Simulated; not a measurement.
Crystal: LuAs.

```
CELL_PARAMETERS angstrom
0.00000 2.83819 2.83819
2.83819 0.00000 2.83819
2.83819 2.83819 0.00000
ATOMIC_POSITIONS crystal
Lu 0.50000 0.50000 0.50000
As 0.00000 0.00000 0.00000
```

The cell is a database's computed one.

| Item | Value |
| --- | --- |
| Program | unnamed code |
| Task | relaxation of cell and atoms |
| Functional | PBEsol |
| Potentials or basis | all-electron LAPW, scalar-relativistic |
| Basis error allowed | 0.001 eV/atom |
| k mesh | 8 × 8 × 8 |
| Occupations | fermi-dirac, width 0.05 eV |
| Spin | no spin polarisation |

At the start: volume 22.86 Å³/atom.

Task: How do energy, volume and symmetry change on relaxing?

Result: Over 4 steps the energy falls by 7.0 meV/atom and the volume is 22.08 Å³/atom (-3.4 %); space group Fm-3m (No. 225, to 0.05 Å).

Step by step:
```tsv
step	energy change (eV)	largest force (eV/Å)	volume (Å³)
1	0.0000	0.0000	45.73
2	-0.0139	0.0000	44.26
3	-0.0139	0.0000	44.17
4	-0.0139	0.0000	44.17
```

Final structure:
```
Lu As
1.0
     0.00000    2.80557    2.80557
     2.80557    0.00000    2.80557
     2.80557    2.80557    0.00000
Lu As
1 1
Direct
  0.50000 0.50000 0.50000
  0.00000 0.00000 0.00000
```

Timing: the PBEsol cell relaxation behind this (2 atoms in its input) took 34 s on one thread of Arm Neoverse V2, with a peak memory of 0.33 GiB. Command: `dft run input.yaml --threads 1 --pin off --max-ram 3072MiB --backend cpu --events-out ev --progress --plain --runs-dir out`. The host was shared with other jobs. The program was a development build.
